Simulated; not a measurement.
**AgPt$_{3}$: do energies and stresses tell the same story?**

All numbers below come from DFT PBEsol, scalar-relativistic, plane waves, PAW.

Settings: cutoff 420 eV, Γ-centred mesh 10×10×10 on the computed 4-atom cell, Gaussian smearing of 0.10 eV; no spin polarisation.

Relaxed cell: Pm-3m, a = 3.940 Å, b = 3.940 Å, c = 3.940 Å, α = 90.00°, β = 90.00°, γ = 90.00°, 4 atoms in the primitive cell. Whether it is the stable form of this composition wasn't checked.

Energies at zero smearing and pressures from the stress tensor, at volumes with shape and atoms relaxed:
```csv
V (Å³/atom),E − E(first) (meV/atom),P (GPa)
14.375,0.00,17.56
14.834,-35.98,7.93
15.293,-46.90,0.00
15.752,-37.20,-6.53
16.210,-10.54,-11.88
```

**Question.** Check P = −dE/dV between neighbouring volumes, and get the bulk modulus from the pressures alone.

**Answer.** With 1 eV/Å³ = 160.2 GPa:
```json
{"middle V (Å³/atom)": "14.605", "−ΔE/ΔV (GPa)": "12.565", "mean P (GPa)": "12.746"}
{"middle V (Å³/atom)": "15.063", "−ΔE/ΔV (GPa)": "3.815", "mean P (GPa)": "3.966"}
{"middle V (Å³/atom)": "15.522", "−ΔE/ΔV (GPa)": "-3.388", "mean P (GPa)": "-3.263"}
{"middle V (Å³/atom)": "15.981", "−ΔE/ΔV (GPa)": "-9.312", "mean P (GPa)": "-9.204"}
```

The two differ by 0.18 GPa at most. The mean of two end pressures misses the average over a step by about ΔV² P″/12, up to 0.15 GPa here; with that taken off 0.03 GPa remains. The stress is the derivative of the free energy, not of the energy at zero smearing, and with free energies 0.00 GPa remains. Around V = 15.293 Å³/atom, the two neighbours give B = −V ΔP/ΔV = 15.293 × 14.46 / 0.918 = 241.0 GPa, against B0 = 239.5 GPa from the Birch–Murnaghan fit of the energies.

Spin–orbit coupling is left out, which can shift energies with elements as heavy as these.

Wall-clock times with 4 atoms in the input, where recorded: PBEsol single point (8 runs), 6.7 to 46 s each; PBEsol cell relaxation, 29 s. They ran on one thread of various Arm Neoverse and Intel Xeon processors. Launch command: `dft run input.yaml --threads 1 --pin off --max-ram 2560MiB --backend cpu --events-out ev --progress --plain --runs-dir out`. This isn't a like-for-like benchmark. The hosts were shared with other jobs. The program was a development build.
